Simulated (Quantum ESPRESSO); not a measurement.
BiO under changes of volume

One of the cells (21.630 Å³/atom); the others are scaled copies at fixed shape and fractional positions:

```
Bi O
1.0
     1.99990    1.15464    3.12233
    -1.99990    1.15464    3.12233
     0.00000   -2.30928    3.12233
Bi O
1 1
Direct
  0.00727 0.00727 0.00727
  0.26773 0.26773 0.26773
```

The cell comes from a database or a generator and needn't be the stable form of this composition.

```yaml
Program: Quantum ESPRESSO 7.5
Functional: PBEsol
Potentials_or_basis: PseudoDojo 0.4.1 SR PBEsol standard
Cutoff: 1143 eV
Density_cutoff: 4572 eV
k_mesh: 8 × 8 × 8
Occupations: fermi-dirac, width 0.05 eV
Spin: no spin polarisation
```

```csv
volume (Å³/atom),energy over the lowest point (meV/atom),pressure (GPa)
20.332,?,?
20.765,0.00,0.8
21.197,0.35,-1.0
21.630,5.28,-2.6
22.063,14.31,-4.1
22.495,26.98,-5.3
22.928,42.92,-6.5
```

What does the run at 20.332 Å³/atom give?

Energy over the lowest point 4.78 meV/atom; pressure 2.8 GPa.

Worked out: A Birch-Murnaghan fit of order 3 (a polynomial in V^(-2/3)) to the other rows has its minimum at 20.95 Å³/atom with B0 = V·E''(V) = 88 GPa and B' = 4.5 at fixed shape and positions, which overstates the stiffness. It gives 4.80 meV/atom at 20.332 Å³/atom, against the run's 4.78, and -dE/dV = 2.8 GPa, against 2.8.

Energies are extrapolated to zero smearing.

Caveats: an odd number of electrons without spin polarisation forces a metal; a magnetic or distorted state may lie lower.

Time and hardware: 7 timed runs behind this (PBEsol single point; inputs of 2 atoms) needed 35 to 45 s of wall time each (median 40 s), on 2 MPI ranks of AMD EPYC 7R43 (Zen 3). Launch command: `OMP_NUM_THREADS=1 mpirun -n 2 pw.x -nk 2 -in pw.in > pw.out`. The hosts were shared with other jobs.
